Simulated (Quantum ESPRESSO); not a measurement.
A run of Quantum ESPRESSO 7.5 is set up as follows.

Contents of pw.in:

```
&CONTROL
  calculation = 'vc-relax'
  prefix = 'pwscf'
  outdir = './tmp'
  pseudo_dir = './pseudo'
  tprnfor = .true.
  tstress = .true.
  disk_io = 'low'
  nstep = 40
  forc_conv_thr = 0.0004
  etot_conv_thr = 1d-05
/
&SYSTEM
  ibrav = 0
  nat = 2
  ntyp = 2
  ecutwfc = 45
  ecutrho = 360
  nbnd = 21
  occupations = 'smearing'
  smearing = 'fd'
  degauss = 0.00367493
/
&ELECTRONS
  conv_thr = 4d-10
  electron_maxstep = 120
  mixing_beta = 0.5
/
&IONS
  ion_dynamics = 'bfgs'
/
&CELL
  cell_dynamics = 'bfgs'
  press = 0
  press_conv_thr = 0.3
/
ATOMIC_SPECIES
Rh   102.9055 rh_pbesol_v1.4.uspp.F.UPF
Nb    92.9064 nb_pbesol_v1.uspp.F.UPF
CELL_PARAMETERS angstrom
   2.8420000000    0.0000000000    0.0000000000
   0.0000000000    2.8420000000    0.0000000000
   0.0000000000    0.0000000000    3.8090000000
ATOMIC_POSITIONS crystal
Rh     0.5000000000    0.5000000000    0.5000000000
Nb     0.0000000000    0.0000000000    0.0000000000
K_POINTS automatic
9 9 7 0 0 0
```

Potentials or basis: GBRV 1.5 PBEsol.

Launch:

```console
$ OMP_NUM_THREADS=1 mpirun -n 2 pw.x -nk 2 -in pw.in > pw.out
```

**Question.** Predict the band gap on the k mesh.

**Answer.** None (metal or under the smearing width).

**Question.** What does it give for the relaxed volume?

**Answer.** 15.29 Å³/atom.

**Question.** What does it give for the space group after relaxing (to 0.05 Å)?

**Answer.** P4/mmm (No. 123).

**Question.** Predict the relaxed cell.

**Answer.** a = 2.821 Å, b = 2.821 Å, c = 3.841 Å, α = 90.00°, β = 90.00°, γ = 90.00°.

The path:
```csv
step,energy change (eV),largest force (eV/Å),pressure (GPa),volume (Å³)
1,0.0000,0.0000,-1.28,30.77
2,-0.0028,0.0000,0.22,30.56
3,-0.0043,0.0000,0.34,30.53
4,-0.0043,0.0000,0.04,30.57
5,-0.0043,0.0000,0.00,30.57
```

Time and hardware: the PBEsol cell relaxation behind this (2 atoms in its input) needed 49 s of wall time on 2 MPI ranks of Arm Neoverse V2. The host was shared with other jobs, which can slow a run.
